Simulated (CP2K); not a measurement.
Runs of CP2K 2026.2 on HfPbO3. The structure is cubic, space group Pm-3m (No. 221). The conventional cell has a = 4.155 Å, b = 4.155 Å, c = 4.155 Å, α = 90.00°, β = 90.00°, γ = 90.00°. Around Pb (site symmetry m-3m) lie 12 O at 2.94 Å. Around Hf (site symmetry m-3m) lie 6 O at 2.08 Å. O (site symmetry 4/mmm) is surrounded by 2 Hf at 2.08 Å. The cell comes from a database or a generator and needn't be the stable form of this composition.

```csv
level,potentials or basis,smearing,EPS_DEFAULT,NGRIDS,points a segment of the path (NPOINTS),bands added on the path,gap on the mesh (eV),pressure (GPa)
r2SCAN,"POTENTIAL_UZH Pb GTH-SCAN-q4, Hf GTH-SCAN-q12, O GTH-SCAN-q6; TZVP-MOLOPT-SCAN-GTH basis",fermi-dirac 0.0259 eV,1.0E-9,4,10,2,(a),-7.0
SCAN,"POTENTIAL_UZH Pb GTH-SCAN-q4, Hf GTH-SCAN-q12, O GTH-SCAN-q6; TZVP-MOLOPT-SCAN-GTH basis",fermi-dirac 0.05 eV,1.0E-10,5,10,2,2.86,-7.5
TB-mBJ,"POTENTIAL_UZH Pb GTH-PBE-q4, Hf GTH-PBE-q12, O GTH-PBE-q6; TZVP-MOLOPT-PBE-GTH basis",fermi-dirac 0.0259 eV,1.0E-10,4,8,2,3.41,-
TASK,"POTENTIAL_UZH Pb GTH-SCAN-q4, Hf GTH-SCAN-q12, O GTH-SCAN-q6; TZVP-MOLOPT-SCAN-GTH basis",fermi-dirac 0.01 eV,1.0E-10,4,10,6,3.37,(b)
```

Alike in all rows: task band structure; no spin polarisation; cell as given; k mesh 7 × 7 × 7.

Problem. Estimate the missing entries.

Solution. (a) 2.88; (b) 0.6.

Caveats: spin-orbit coupling is left out, which as a rule narrows the gap of such compounds by several tenths of an eV; the mesh misses the band edges, which the band path finds closer together; the basis of atomic orbitals isn't converged, which shifts pressures, moduli and gaps; the potentials were made for another functional, which shifts forces and pressure (some runs); this is a model potential without an energy functional, so only levels have meaning (some runs).

A k mesh can miss the band edges, and the runs leave out spin-orbit coupling on Hf, Pb.

Wall time of the runs with 5 atoms in the input: r2SCAN band structure, 38 s; SCAN band structure, 41 s; TASK band structure, 46 s; TB-mBJ band structure, 95 s. They ran on 3 MPI ranks of Arm Neoverse V2. Launch command: `OMP_NUM_THREADS=1 mpirun -n 3 cp2k.psmp -i hfpbo3_bands.inp -o hfpbo3_bands.out`. The times give a sense of scale, and aren't a controlled comparison. The hosts were shared with other jobs, which can slow a run.
